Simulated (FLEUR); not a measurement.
MnPt3: equation of state with r2SCAN

The system is MnPt3.

```
Pt Mn
1.0
     3.90000    0.00000    0.00000
     0.00000    3.90000    0.00000
     0.00000    0.00000    3.90000
Pt Mn
3 1
Direct
  0.50000 0.50000 0.00000
  0.50000 0.00000 0.50000
  0.00000 0.50000 0.50000
  0.00000 0.00000 0.00000
```

- Program: FLEUR MaX-R8.1 (later development tree)
- Task: equation of state
- Functional: r2SCAN
- Potentials or basis: all-electron
- Basis: FLAPW
- Kmax: 4.19 1/bohr
- k mesh: 7 × 7 × 7
- Occupations: fermi-dirac, width 0.05 eV
- Spin: collinear spin, program default start

```
Equilibrium volume : 14.93 Å³/atom
Bulk modulus       : 230 GPa
```

Energy against volume, from the lowest point:
| volume (Å³/atom) | energy (meV/atom) |
| --- | --- |
| 13.940 | 53.40 |
| 14.237 | 24.92 |
| 14.830 | 0.00 |
| 15.423 | 10.86 |
| 15.720 | 26.82 |

Caveat: the meta-GGA is that of a development version, with a GGA for the radial functions and cores and without core tails. Zero-point motion and thermal expansion aren't in these numbers.
